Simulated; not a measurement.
# ZrB: the cost of one run

Computed with an electronic-structure code (DFT, scalar-relativistic, functionals as named in each step, unless a step's input says otherwise).

**1. The system as given**

Symmetry: Fm-3m, No. 225, cubic system. Conventional cell: a = 4.650 Å, b = 4.650 Å, c = 4.650 Å, α = 90.00°, β = 90.00°, γ = 90.00°. Zr (site symmetry m-3m) has 6 B at 2.33 Å in its first shell of neighbours. Around B (site symmetry m-3m) lie 6 Zr at 2.33 Å.

As a file:

```
CELL_PARAMETERS angstrom
0.00000 2.32500 2.32500
2.32500 0.00000 2.32500
2.32500 2.32500 0.00000
ATOMIC_POSITIONS crystal
Zr 0.00000 0.00000 0.00000
B 0.50000 0.50000 0.50000
```

Atoms are numbered in the order of the input: Zr1, B2.

**2. LDA, LAPW**

input.yaml reads:

```yaml
crystal:
  lattice:
    - [0.0, 2.325, 2.325]
    - [2.325, 0.0, 2.325]
    - [2.325, 2.325, 0.0]
  atoms:
    - { symbol: Zr, position: [0.0, 0.0, 0.0] }
    - { symbol: B, position: [0.5, 0.5, 0.5] }
kpoints:
  mp_grid: { grid: [14, 14, 14] }
  band_path:
    path:
      - [0.0, 0.0, 0.0]
      - [0.5, 0.0, 0.5]
      - [0.625, 0.25, 0.625]
      - [0.375, 0.375, 0.75]
      - [0.0, 0.0, 0.0]
      - [0.5, 0.5, 0.5]
      - [0.5, 0.25, 0.75]
      - [0.5, 0.0, 0.5]
    npoints: 5
scf:
  occupations: { method: fermi_dirac, width: 0.05 }
hamiltonian:
  xc: lda
  pseudopotentials: { kind: all_electron, lapw: { basis_error: 0.00025 } }
output:
  forces: true
  stress: true
  eigenvalues: true
```

Command:

```bash
$ dft run input.yaml --threads 1 --pin off --max-ram 2048MiB --backend cpu --events-out ev --progress --plain --runs-dir out
```

What time and memory should one allow on 1 thread of Arm Neoverse V1, shared host?

About 25 s, with a peak of 0.41 GiB.
